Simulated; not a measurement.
**CaCd$_{2}$As$_{2}$: what symmetry allows forces and stress to be**

```
Ca Cd As
1.0
     4.53972    0.00000    0.00000
    -2.26986    3.93152    0.00000
     0.00000    0.00000    6.99628
Ca Cd As
1 2 2
Direct
  0.00000 0.00000 0.00000
  0.33333 0.66667 0.63403
  0.66667 0.33333 0.36597
  0.33333 0.66667 0.26019
  0.66667 0.33333 0.73981
```

Computed with DFT PBE, scalar-relativistic, plane waves, PAW.

Settings: cutoff 420 eV, Γ-centred mesh 9×9×6 on the computed 5-atom cell, Gaussian smearing of 0.05 eV; no spin polarisation.

This distorted cell has space group P-3m1, with 12 operations.

**Question.** Without a calculation: in which directions can each atom feel a force?

**Answer.** A force must be left unchanged by every operation that keeps its atom in place, so it lies in the space that those operations leave fixed. Atoms that the group maps onto each other feel forces of one size.
```
atom site symmetry operations at the site equivalent to atom allowed force (Cartesian)
 Ca1           -3m.                      12                   1                       none
 Cd2            3m.                       6                   2   along (0.00, 0.00, 1.00)
 Cd3            3m.                       6                   2   along (0.00, 0.00, 1.00)
 As4            3m.                       6                   4   along (0.00, 0.00, 1.00)
 As5            3m.                       6                   4   along (0.00, 0.00, 1.00)
```

That leaves 2 independent force components of 15. A relaxation in this cell that keeps the symmetry moves the atoms in these directions alone.

**Question.** And the stress tensor?

**Answer.** It must be invariant under the point group, which leaves 2 independent components: yz, xz, xy vanish; xx = yy.

**Question.** Do the computed values obey this?

**Answer.** Yes. Forces (eV/Å):
```
Ca1  0.000  0.000  0.000
Cd2  0.000  0.000  0.682
Cd3  0.000  0.000 -0.682
As4  0.000  0.000 -1.436
As5  0.000  0.000  1.436
```

Stress (GPa, compression positive, xx yy zz yz xz xy): -0.43 -0.43 6.02 0.00 0.00 0.00. The program imposes the same operations on density, forces and stress, so this confirms the analysis and is no independent test of the calculation.

The PBE single point behind this (5 atoms in its input) needed 37 s of wall time on one thread (processor not recorded). The program was a development build.
